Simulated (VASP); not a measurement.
# SnS2 (Berndtite-2T) (P-3m1) in VASP: further runs, part 2 of 2

VASP 6.6.1. The steps go on from the part before.

## Step 3: Single point, PBE, spin-orbit coupling, no magnetisation

File INCAR:

```
SYSTEM = SnS2
  ALGO = Normal
  EDIFF = 1E-7
  ENCUT = 280
  GGA = PE
  GGA_COMPAT = .False.
  ISIF = 2
  ISMEAR = 0
  LASPH = .True.
  LCHARG = .False.
  LNONCOLLINEAR = .True.
  LORBIT = 11
  LREAL = .False.
  LSORBIT = .True.
  LWAVE = .False.
  MAGMOM = 0 0 0 0 0 0 0 0 0
  NBANDS = 42
  NELM = 100
  PREC = Accurate
  SIGMA = 0.02
```

File KPOINTS:

```
k-points
0
Gamma
  7 7 4
  0 0 0
```

File POSCAR:

```
SnS2
1.0
    3.6390000000      0.0000000000      0.0000000000
   -1.8195000000      3.1514664444      0.0000000000
    0.0000000000      0.0000000000      5.8680000000
Sn S
1 2
Direct
    0.0000000000      0.0000000000      0.0000000000
    0.6666666667      0.3333333333      0.7500000000
    0.3333333333      0.6666666667      0.2500000000
```

Potentials or basis: VASP PAW PBE potentials, release 64 (Sn_d, S).

Launch:

```sh
> cat potpaw_PBE.64/Sn_d/POTCAR potpaw_PBE.64/S/POTCAR > POTCAR
> mpirun -np 1 vasp_ncl > vasp.out
```

OUTCAR:

```text
SYSTEM = SnS2
   EDIFF = 1E-7
   ENCUT = 280
   GGA = PE
   ISIF = 2
   ISMEAR = 0
   LASPH = .True.
   LNONCOLLINEAR = .True.
   LORBIT = 11
   LREAL = .False.
   LSORBIT = .True.
   NELM = 100
   PREC = Accurate

 Found     28 irreducible k-points:

 Following reciprocal coordinates:
            Coordinates               Weight
  0.000000  0.000000  0.000000      1.000000
  0.142857  0.000000  0.000000      6.000000
  0.285714  0.000000  0.000000      6.000000
  0.428571  0.000000  0.000000      6.000000
  0.142857  0.142857  0.000000      6.000000
  0.285714  0.142857  0.000000     12.000000
   k-points           NKPTS =     28   k-points in BZ     NKDIM =     28   number of bands    NBANDS=     42
   number of dos      NEDOS =    301   number of ions     NIONS =      3
   total plane-waves  NPLWV =  12800
   dimension x,y,z NGX =    20 NGY =   20 NGZ =   32
   dimension x,y,z NGXF=    40 NGYF=   40 NGZF=   64
   ions per type =               1   2
   NGX,Y,Z   is equivalent  to a cutoff of   9.14,  9.14,  9.07 a.u.
   NGXF,Y,Z  is equivalent  to a cutoff of  18.27, 18.27, 18.13 a.u.
 SYSTEM =  SnS2
   PREC   = accura    normal or accurate (medium, high low for compatibility)
   ISTART =      0    job   : 0-new  1-cont  2-samecut
   ICHARG =      2    charge: 1-file 2-atom 10-const
   ISPIN  =      1    spin polarized calculation?
   LNONCOLLINEAR =      T non collinear calculations
[... 361 lines left out ...]
     0.0000000     0.0000000     0.0000000     0.0000000     0.0000000     0.0000000     0.0000000
     0.0000000     0.0000000     0.0000000     0.0000000     0.0000000     0.0000000     0.0000000
     0.0000000     0.0000000     0.0000000     0.0000000     0.0000000     0.0000000     0.0000000
[... 29 lines left out ...]
 l=   2
     0.0000000     0.0000000     0.0000000     0.0000000     0.0000000
     0.0000000     0.0000000     0.0000000     0.0000000     0.0000000
     0.0000000     0.0000000     0.0000000     0.0000000     0.0000000
     0.0000000     0.0000000     0.0000000     0.0000000     0.0000000
     0.0000000     0.0000000     0.0000000     0.0000000     0.0000000
 l=   3
     0.0000000     0.0000000     0.0000000     0.0000000     0.0000000     0.0000000     0.0000000
     0.0000000     0.0000000     0.0000000     0.0000000     0.0000000     0.0000000     0.0000000
     0.0000000     0.0000000     0.0000000     0.0000000     0.0000000     0.0000000     0.0000000
     0.0000000     0.0000000     0.0000000     0.0000000     0.0000000     0.0000000     0.0000000
     0.0000000     0.0000000     0.0000000     0.0000000     0.0000000     0.0000000     0.0000000
     0.0000000     0.0000000     0.0000000     0.0000000     0.0000000     0.0000000     0.0000000
     0.0000000     0.0000000     0.0000000     0.0000000     0.0000000     0.0000000     0.0000000

 total charge

# of ion       s       p       d       tot
------------------------------------------
    1        1.019   1.058  10.144  12.221
    2        1.366   2.355   0.000   3.721
    3        1.366   2.355   0.000   3.721
--------------------------------------------------
tot          3.751   5.767  10.144  19.662

 magnetization (x)

# of ion       s       p       d       tot
------------------------------------------
    1        0.000   0.000  -0.000  -0.000
    2       -0.000   0.000   0.000  -0.000
    3       -0.000   0.000   0.000  -0.000
--------------------------------------------------
tot         -0.000   0.000  -0.000  -0.000

 magnetization (y)

# of ion       s       p       d       tot
------------------------------------------
    1        0.000   0.000  -0.000  -0.000
    2        0.000  -0.000   0.000  -0.000
    3        0.000  -0.000   0.000  -0.000
--------------------------------------------------
tot          0.000  -0.000  -0.000  -0.000

 magnetization (z)

# of ion       s       p       d       tot
------------------------------------------
    1        0.000   0.000  -0.000   0.000
    2        0.000   0.000   0.000   0.000
    3        0.000   0.000   0.000   0.000
--------------------------------------------------
tot          0.000   0.000  -0.000   0.000
```

OSZICAR:

```text
N       E                     dE             d eps       ncg     rms          rms(c)
DAV:   1     0.200685105926E+03    0.20069E+03   -0.81490E+03  2492   0.102E+03
DAV:   2     0.158329956726E+02   -0.18485E+03   -0.17397E+03  2512   0.319E+02
DAV:   3    -0.124260245627E+02   -0.28259E+02   -0.27566E+02  2862   0.119E+02
DAV:   4    -0.136378698640E+02   -0.12118E+01   -0.12069E+01  2838   0.280E+01
DAV:   5    -0.136723800037E+02   -0.34510E-01   -0.34495E-01  3324   0.446E+00    0.907E+00
DAV:   6    -0.131966931687E+02    0.47569E+00   -0.56600E-01  3394   0.957E+00    0.635E+00
DAV:   7    -0.131710555639E+02    0.25638E-01   -0.28311E-01  2980   0.319E+00    0.222E+00
DAV:   8    -0.131698541491E+02    0.12014E-02   -0.23638E-02  3332   0.154E+00    0.100E+00
DAV:   9    -0.131701131559E+02   -0.25901E-03   -0.24302E-03  2950   0.314E-01    0.295E-01
DAV:  10    -0.131701483935E+02   -0.35238E-04   -0.43710E-04  3362   0.206E-01    0.115E-01
DAV:  11    -0.131701708294E+02   -0.22436E-04   -0.19289E-04  2734   0.805E-02    0.377E-02
DAV:  12    -0.131701937279E+02   -0.22898E-04   -0.24859E-05  2534   0.362E-02    0.243E-02
DAV:  13    -0.131701939079E+02   -0.18002E-06   -0.14224E-06  3374   0.132E-02    0.110E-02
DAV:  14    -0.131701943829E+02   -0.47495E-06   -0.37141E-07  2384   0.475E-03    0.440E-03
DAV:  15    -0.131701946174E+02   -0.23447E-06   -0.37084E-07  2318   0.441E-03    0.173E-03
DAV:  16    -0.131701946148E+02    0.25225E-08   -0.23472E-08  1974   0.120E-03
   1 F= -.13170195E+02 E0= -.13170195E+02  d E =-.319407E-28  mag=    -0.0000     0.0000     0.0000
```

Hardware: 1 thread of Intel Xeon Platinum 8259CL at 2.50GHz (Skylake/Cascade Lake), shared host.

These settings aren't checked as converged: the numbers below hold their error.

Results:

```
Free energy                                           : -13.1702 eV
Largest force                                         : 0.243 eV/Å
Valence electrons inside the program's atomic spheres : Sn 12.22; S 3.72
```

Caveat: the cutoff is under 1.25 times the usual one of these potentials, so pressure, stress and relaxed cells hold a basis-set (Pulay) error; this functional lacks dispersion, which binds the layers, so the pressure and a relaxed spacing across them are unreliable.

## Step 4: Single point, PBE, spin-orbit coupling, no magnetisation

Edit INCAR of step 3 so:

```diff
@@ -3,3 +3,3 @@
   EDIFF = 1E-7
-  ENCUT = 280
+  ENCUT = 340
   GGA = PE
```

KPOINTS is that of step 3.

POSCAR is that of step 3.

Launch:

```sh
> cat potpaw_PBE.64/Sn_d/POTCAR potpaw_PBE.64/S/POTCAR > POTCAR
> mpirun -np 1 vasp_ncl > vasp.out
```

The run converged, but some of its settings lie outside the range that counts as converged, so its numbers aren't taken as properties of the crystal.

Results:

```
Free energy                                           : -13.1791 eV
Pressure                                              : 4.0 GPa
Largest force                                         : 0.242 eV/Å
Valence electrons inside the program's atomic spheres : Sn 12.23; S 3.71
```

Caveat: this functional lacks dispersion, which binds the layers, so the pressure and a relaxed spacing across them are unreliable.
